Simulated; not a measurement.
A plane-wave DFT run (scalar-relativistic PAW potentials unless the input names others): input and command.

```yaml
crystal:
  lattice:
    - [0.0, 3.0810425007, 3.0810425007]
    - [3.0810425007, 0.0, 3.0810425007]
    - [3.0810425007, 3.0810425007, 0.0]
  atoms:
    - { symbol: Li, position: [0.5, 0.5, 0.5] }
    - { symbol: Li, position: [0.75, 0.75, 0.75] }
    - { symbol: Zn, position: [0.0, 0.0, 0.0] }
    - { symbol: Zn, position: [0.25, 0.25, 0.25] }
basis:
  ecutwfc: 420
kpoints:
  mp_grid: { grid: [14, 14, 14] }
hamiltonian:
  xc: pbe
scf:
  occupations: { method: gaussian, width: 0.1 }
  max_iter: 50
output:
  forces: true
  eigenvalues: true
  stress: true
accuracy: [1, 2]
```

```bash
dft run input.yaml --threads 1 --pin off --max-ram 2560MiB --backend cpu --events-out ev --progress --plain --runs-dir out
```

Q: What is wrong with this input?

A: The program refuses it, because of a value of the wrong type (accuracy: not typed → [1, 2]). Without that key it is accepted.

Abridged log:
```
Error: YAML parse error: error: line 24 column 11: expected string scalar
  --> <input>:24:11
   |
22 |   eigenvalues: true
23 |   stress: true
24 | accuracy: [1, 2]
   |           ^ expected string scalar
```